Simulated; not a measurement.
A first try at a band structure of HgTe, space group I-4m2, using the program, Python API.

The script reads `hgte.xyz`:
```text
2
Lattice="-3.045603 3.045603 1.55941 3.045603 -3.045603 1.55941 3.045603 3.045603 -1.55941" Properties=species:S:1:pos:R:3 pbc="T T T"
Hg    3.04560300    0.00000000    0.77970500
Te    0.00000000    0.00000000    0.00000000
```

The script, `bands.py`:
```python
from pathlib import Path

import dft as az
import matplotlib.pyplot as plt
import numpy as np

system = az.Crystal.from_extxyz("hgte.xyz")

path = [
    ("G", (0.0, 0.0, 0.0)),
    ("X", (-0.5, 0.5, 0.0)),
    ("M", (-0.5, 0.5, 0.5)),
    ("G", (0.0, 0.0, 0.0)),
    ("Z", (-0.31554, -0.31554, 0.31554)),
]
job = (
    system.calculation()
    .kpoints(6, center="gamma")
    .basis(16 * az.Ha)
    .occupations("fixed")
    .functional("pbesol")
    .band_structure([point for _, point in path], intervals=8)
    .scf(extra_bands=6)
    .band_table()
    .populations()
)
session = job.session()
planned = session.plan(threads=1)
res = planned.execute()
rep = res.report

for key in ("converged", "n_iterations", "n_electrons", "n_kpoints", "n_pw", "n_symmetry_ops", "free_energy_ev", "fermi_energy_ev"):
    print(f"{key:18s} {rep[key]}")

print("band  energy (eV)  occupation (first spin channel), at k =", rep["kpoints_frac"][0])
for band, (e, occ) in enumerate(zip(rep["eigenvalues_ev"][0], rep["occupations"][0]), start=1):
    print(f"{band:4d} {e:12.4f} {occ:9.4f}")

files = Path(res.write_results("tables"))
print((files / "populations.tsv").read_text())

bands = res.band_structure()
fermi = bands.fermi_energy_ev
print(f"zero of the bands: {fermi:.3f} eV, the Fermi level found on the SCF mesh")
reciprocal = 2 * np.pi * np.linalg.inv(res.lattice.cell_ang).T
steps = np.linalg.norm(np.diff(bands.kpoints_frac @ reciprocal, axis=0), axis=1)
distance = np.concatenate([[0], np.cumsum(steps)])
fig, ax = plt.subplots(figsize=(5, 4))
for channel, colour in zip(bands.channels, ("C0", "C3")):
    ax.plot(distance, channel.eigenvalues_ev - fermi, colour, lw=1)
ax.set_xticks(distance[::8], [label for label, _ in path])
ax.set(ylim=(-8, 8), ylabel="E - E_F (eV)", xlim=(0, distance[-1]))
ax.grid(axis="x")
fig.savefig("bands.png", dpi=100)
first = bands.channels[0].eigenvalues_ev - fermi
near = np.argsort(np.abs(first.mean(axis=0)))[:4]
for band in sorted(near):
    print(f"band {band + 1}: {first[:, band].min():.3f} to {first[:, band].max():.3f} eV")
```

```console
$ python bands.py
RunWarning: iter 1: σ=0 fill of 18 bands saw a band overlap (occupied 12.3683 eV > unoccupied 8.5002 eV) — on an unconverged iterate often a transient of an unconverged empty band; one that stands at the close is told there (band_overlap_at_count); if the run fails to converge, the spectrum is likely genuinely metallic at σ=0 — use a smearing of finite width or the tetrahedron method (which not every kind of run takes: see the entry of scf.occupations.method in the input reference), with at [...]
RunWarning: a fill by count may have filled part of one level: at k-index 15 the highest filled band, 9.717986 eV, and the lowest empty band, 9.717986 eV, stand 4.327e-12 eV apart, within the solve's uncertainty, 3.162e-4 eV. If they are one level, whatever splits it, however little, can move the result. A smearing (`scf.occupations.method` with a `width`) well over the split that the run's distortions make, where the deck can take one, can fill the level evenly. On an open shell (a free atom, [...]
RunWarning: the bands overlap at the fill by count (18 filled at each k-point of a channel): the highest filled level, 12.348669 eV at k-index 3, stands 3.8715 eV over the lowest empty one, 8.477205 eV at k-index 25, so that a fill of the lowest levels lies lower and no gap is reported. A metal, or a carrier in a host's bands, wants a smearing of finite width or the tetrahedron method (`scf.occupations.method`). A defect's level that its images broaden is meant whole, and this fill is then the [...]
converged          True
n_iterations       6
n_electrons        36.0
n_kpoints          30
n_pw               1205
n_symmetry_ops     8
free_energy_ev     -20569.128388201003
fermi_energy_ev    12.348669395837247
band  energy (eV)  occupation (first spin channel), at k = [0.0, 0.0, 0.0]
   1    -103.7856    2.0000
   2     -52.2012    2.0000
   3     -52.1608    2.0000
   4     -52.1608    2.0000
   5     -26.1400    2.0000
   6     -26.0549    2.0000
   7     -26.0549    2.0000
   8     -25.9747    2.0000
   9     -25.9746    2.0000
  10      -1.6175    2.0000
  11       3.4781    2.0000
  12       4.2160    2.0000
  13       4.2976    2.0000
  14       4.7112    2.0000
  15       4.7112    2.0000
  16       7.3932    2.0000
  17       8.4280    2.0000
  18       8.4280    2.0000
  19      14.2795    0.0000
  20      15.4495    0.0000
  21      17.7160    0.0000
  22      17.7160    0.0000
  23      20.0847    0.0000
  24      21.1447    0.0000
# site	symbol	l	j	q
# orbitals = lowdin
# n_electrons = 36.000000
# spilling = 0.006412
0	Hg	0_5S	-	1.996959
0	Hg	0_6S	-	1.425488
0	Hg	1_5P	-	5.999358
0	Hg	2_5D	-	9.961492
1	Te	0_5S	-	1.962247
1	Te	1_5P	-	4.423959
1	Te	2_4D	-	9.999662

zero of the bands: 12.349 eV, the Fermi level found on the SCF mesh
band 17: -5.814 to -2.368 eV
band 18: -5.814 to 0.000 eV
band 19: -3.590 to 1.931 eV
band 20: -0.041 to 5.839 eV
```
(Warnings from the package without file and line, shortened.)

The script ran to its end, but the result can't be trusted. Why?

The fault: fixed occupations, though the bands overlap at this level of theory. The change:

```diff
--- before
+++ after
@@ -19,3 +19,3 @@
     .basis(16 * az.Ha)
-    .occupations("fixed")
+    .occupations("fermi_dirac", width=0.1)
     .functional("pbesol")
```

After the fix:

```console
$ python bands.py
converged          True
n_iterations       7
n_electrons        36.0
n_kpoints          30
n_pw               1205
n_symmetry_ops     8
free_energy_ev     -20569.40838370303
fermi_energy_ev    11.031028292782748
band  energy (eV)  occupation (first spin channel), at k = [0.0, 0.0, 0.0]
   1    -103.7130    2.0000
   2     -52.1052    2.0000
   3     -52.0961    2.0000
   4     -52.0961    2.0000
   5     -26.3091    2.0000
   6     -26.2190    2.0000
   7     -26.2190    2.0000
   8     -26.1198    2.0000
   9     -26.1183    2.0000
  10      -1.7032    2.0000
  11       3.5877    2.0000
  12       4.2722    2.0000
  13       4.3512    2.0000
  14       4.7990    2.0000
  15       4.7990    2.0000
  16       7.4163    2.0000
  17       8.3772    2.0000
  18       8.3772    2.0000
  19      14.1585    0.0000
  20      15.4474    0.0000
  21      17.7348    0.0000
  22      17.7348    0.0000
  23      19.9865    0.0000
  24      21.1339    0.0000
# site	symbol	l	j	q
# orbitals = lowdin
# n_electrons = 36.000000
# spilling = 0.006713
0	Hg	0_5S	-	1.997087
0	Hg	0_6S	-	1.450543
0	Hg	1_5P	-	5.999436
0	Hg	2_5D	-	9.958461
1	Te	0_5S	-	1.957377
1	Te	1_5P	-	4.395748
1	Te	2_4D	-	9.999682

zero of the bands: 11.031 eV, the Fermi level found on the SCF mesh
band 17: -4.529 to -1.107 eV
band 18: -4.495 to 1.306 eV
band 19: -2.221 to 3.128 eV
band 20: 1.347 to 7.108 eV
```

Absolute energies stand on the zero of these potentials, so only differences at equal settings mean something. A total without «per atom» is that of the cell as typed. For a metal this k-point mesh is coarse: on a finer one energies can move by several to tens of meV an atom and pressures by half a GPa or more, differences at one mesh by less. The zero of the levels is a convention of the potentials, so an absolute Fermi energy is no work function. The structure comes from a database of computed cells and needn't be a stable or known phase. Gaps and levels are Kohn-Sham values on a finite set of k-points, without spin-orbit coupling. It ran for 8.2 s on 1 thread of Arm Neoverse V1, with other jobs on the host, peak memory 0.45 GiB.
